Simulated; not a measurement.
Input and command of a calculation (plane waves; scalar-relativistic PAW potentials unless the input names others):

```yaml
crystal:
  lattice:
    - [-3.2761977589, 0.0, 0.0]
    - [-1.6380988795, -2.837270487, 0.0]
    - [-0.6552395518, 0.0, 12.7317695778]
  atoms:
    - { symbol: Mo, position: [0.2833333333, 0.3333333333, 0.25] }
    - { symbol: Mo, position: [0.5166666667, 0.6666666667, 0.75] }
    - { symbol: Se, position: [0.2096381134, 0.3333333333, 0.6184760999] }
    - { symbol: Se, position: [0.6429714467, 0.6666666667, 0.1184760999] }
    - { symbol: Se, position: [0.1570285533, 0.3333333333, 0.8815239001] }
    - { symbol: Se, position: [0.5903618866, 0.6666666667, 0.3815239001] }
basis:
  ecutwfc: 420
kpoints:
  mp_grid: { grid: [9, 9, 2] }
hamiltonian:
  xc: b3-lyp
  dispersion: d3bj
scf:
  occupations: { method: gaussian, width: 0.05 }
  max_iter: 75
output:
  forces: true
  eigenvalues: true
  stress: true
```

```bash
dft run input.yaml --threads 2 --pin off --max-ram 5120MiB --backend cpu --events-out ev --progress --plain --runs-dir out
```

Q: What is wrong with this input?

A: The program refuses it, because of an unknown functional (hamiltonian.xc: "pbe" → "b3-lyp"; the functional meant is spelt b3lyp). With the sound run's settings it is accepted.

Abridged log:
```
Error: YAML parse error: error: line 18 column 7: hamiltonian.xc: unknown variant `b3-lyp`, expected one of `lda`, `lda-pw`, `pw92`, `pbe`, `pbesol`, `rpbe`, `revpbe`, `blyp`, `pbe0`, `revpbe0`, `b3lyp`, `b3lyp5`, `hse06`, `wpbeh`, `hiss`, `lc_wpbe`, `cam_b3lyp`, `hf`, `r2scan`, `r2scanh`, `r2scan0`, `r2scan50`
  --> <input>:18:7
   |
16 |   mp_grid: { grid: [9, 9, 2] }
17 | hamiltonian:
18 |   xc: b3-lyp
   |       ^ hamiltonian.xc: unknown variant `b3-lyp`, expected one of `lda`, `lda-pw`, `pw92`, `pbe`, `pbesol`, `rpbe`, `revpbe`, `blyp`, `pbe0`, `revpbe0`, `b3lyp`, `b3lyp5`, `hse06`, `wpbeh`, `hiss`, `lc_wpbe`, `cam_b3lyp`, `hf`, `r2scan`, `r2scanh`, `r2scan0`, `r2scan50`
19 |   dispersion: d3bj
20 | scf:
   |
```